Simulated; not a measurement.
**What a change of settings does to a run on AlAs**

The cell is COD entry 1540257, as deposited and not checked against the literature; nothing was relaxed. The listed cell was then made from it by scaling, straining or moving an atom.

First run: DFT, PBE, all-electron LAPW, scalar-relativistic.

Command: `dft run input.yaml --threads 1 --pin off --max-ram 2048MiB --backend cpu --events-out ev --progress --plain --runs-dir out` The run took 51 s on 1 thread of Arm Neoverse V2, on a shared host.

```yaml
crystal:
  lattice:
    - [0.056608, 2.8304, 2.8304]
    - [2.8304, 0.056608, 2.8304]
    - [2.887008, 2.887008, 0.0]
  atoms:
    - { symbol: Al, position: [0.0, 0.0, 0.0] }
    - { symbol: As, position: [0.75, 0.75, 0.75] }
kpoints:
  mp_grid: { grid: [10, 10, 10] }
scf:
  occupations: { method: fermi_dirac, width: 0.05 }
hamiltonian:
  xc: pbe
  pseudopotentials: { kind: all_electron, lapw: { basis_error: 0.0005 } }
output:
  forces: true
  stress: true
  eigenvalues: true
```

Result: converged; pressure 2.73 GPa; largest force 0.335 eV/Å; gap on the k mesh 1.32 eV; 7 SCF iterations.

A second input differs as follows:

```diff
@@ -10,5 +10,5 @@
   mp_grid: { grid: [10, 10, 10] }
 scf:
-  occupations: { method: fermi_dirac, width: 0.05 }
+  max_iter: 100
 hamiltonian:
   xc: pbe
```

What is wrong with it, and what does the program do?

The fault is no occupation method. The run refused before any iteration. The log ends:
```
Error: YAML parse error: `scf.occupations.method` is required: fixed only where the cell keeps a band gap throughout the run, explicit beside scf.occupations.values (under evaluate: without them), else a smearing such as fermi_dirac (scf.occupations.width is optional; its entry in the input reference gives the default)
```
